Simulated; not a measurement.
Input, command and steps of a relaxation.

```yaml
crystal:
  lattice:
    - [2.9833290484, 0.0, 0.0]
    - [-1.4916645242, 2.5836387438, 0.0]
    - [0.0, 0.0, 5.56874061]
  atoms:
    - { symbol: Nb, position: [0.3333333333, 0.6666666667, 0.25] }
    - { symbol: Nb, position: [0.6666666667, 0.3333333333, 0.75] }
    - { symbol: "N", position: [0.0, 0.0, 0.0] }
    - { symbol: "N", position: [0.0, 0.0, 0.5] }
basis:
  ecutwfc: 420
kpoints:
  mp_grid: { grid: [18, 18, 8] }
hamiltonian:
  xc: pbe
  dispersion: d3bj
scf:
  occupations: { method: gaussian, width: 0.1 }
output:
  forces: true
  stress: true
  eigenvalues: true
  write_density: true
  write_potential: true
  elf: true
  volumetric_format: npy
relax:
  adjacent_minimum: "off"
  f_tol: 0.005
  max_steps: 50
  cell: { stress_tol: 0.05 }
```

```bash
dft run input.yaml --threads 1 --pin off --max-ram 2560MiB --backend cpu --events-out ev --progress --plain --runs-dir out
```

Theory: DFT PBE+D3(BJ), scalar-relativistic, plane waves, PAW.

Of 7 frames 6 are shown, positions in Å and forces in eV/Å; the SCF threshold varies from step to step. Steps run on the plane waves of an earlier cell, with a Pulay correction in the pressure. The basis is chosen afresh for the last frame, the zero of the energies, and at times for earlier ones too; energy and pressure step there, also at an unchanged geometry.

```xyz
4
Lattice="2.9833 0.0000 0.0000 -1.4917 2.5836 0.0000 0.0000 0.0000 5.5687" Properties=species:S:1:pos:R:3:forces:R:3 pbc="T T T" step=1 free_energy_over_end_meV_per_atom=6.49 pressure_GPa=-7.80
Nb    0.0000    1.7224    1.3922    0.0000    0.0000    0.0000
Nb    1.4917    0.8612    4.1766    0.0000    0.0000    0.0000
N     0.0000    0.0000    0.0000    0.0000    0.0000    0.0000
N     0.0000    0.0000    2.7844    0.0000    0.0000    0.0000
4
Lattice="2.9362 0.0000 0.0000 -1.4681 2.5428 0.0000 0.0000 0.0000 5.5467" Properties=species:S:1:pos:R:3:forces:R:3 pbc="T T T" step=2 free_energy_over_end_meV_per_atom=1.97 pressure_GPa=3.96
Nb    0.0000    1.6952    1.3867    0.0000    0.0000    0.0000
Nb    1.4681    0.8476    4.1600    0.0000    0.0000    0.0000
N     0.0000    0.0000    0.0000    0.0000    0.0000    0.0000
N     0.0000    0.0000    2.7733    0.0000    0.0000    0.0000
4
Lattice="2.9613 0.0000 0.0000 -1.4807 2.5646 0.0000 0.0000 0.0000 5.5130" Properties=species:S:1:pos:R:3:forces:R:3 pbc="T T T" step=3 free_energy_over_end_meV_per_atom=-0.52 pressure_GPa=0.16
Nb    0.0000    1.7097    1.3783    0.0000    0.0000    0.0000
Nb    1.4807    0.8549    4.1348    0.0000    0.0000    0.0000
N     0.0000    0.0000    0.0000    0.0000    0.0000    0.0000
N     0.0000    0.0000    2.7565    0.0000    0.0000    0.0000
4
Lattice="2.9588 0.0000 0.0000 -1.4794 2.5624 0.0000 0.0000 0.0000 5.5253" Properties=species:S:1:pos:R:3:forces:R:3 pbc="T T T" step=4 free_energy_over_end_meV_per_atom=-0.61 pressure_GPa=-0.02
Nb    0.0000    1.7083    1.3813    0.0000    0.0000    0.0000
Nb    1.4794    0.8541    4.1440    0.0000    0.0000    0.0000
N     0.0000    0.0000    0.0000    0.0000    0.0000    0.0000
N     0.0000    0.0000    2.7626    0.0000    0.0000    0.0000
4
Lattice="2.9588 0.0000 0.0000 -1.4794 2.5624 0.0000 0.0000 0.0000 5.5253" Properties=species:S:1:pos:R:3:forces:R:3 pbc="T T T" step=5 free_energy_over_end_meV_per_atom=0.00 pressure_GPa=-0.11
Nb    0.0000    1.7083    1.3813    0.0000    0.0000    0.0000
Nb    1.4794    0.8541    4.1440    0.0000    0.0000    0.0000
N     0.0000    0.0000    0.0000    0.0000    0.0000    0.0000
N     0.0000    0.0000    2.7626    0.0000    0.0000    0.0000
4
Lattice="2.9585 0.0000 0.0000 -1.4792 2.5621 0.0000 0.0000 0.0000 5.5247" Properties=species:S:1:pos:R:3:forces:R:3 pbc="T T T" step=7 free_energy_over_end_meV_per_atom=0.00 pressure_GPa=0.00
Nb    0.0000    1.7081    1.3812    0.0000    0.0000    0.0000
Nb    1.4792    0.8540    4.1435    0.0000    0.0000    0.0000
N     0.0000    0.0000    0.0000    0.0000    0.0000    0.0000
N     0.0000    0.0000    2.7624    0.0000    0.0000    0.0000
```

The run took 72 s on 1 thread of Intel(R) Xeon(R) Processor @ 2.70GHz, with other jobs on the host, peak memory 0.46 GiB.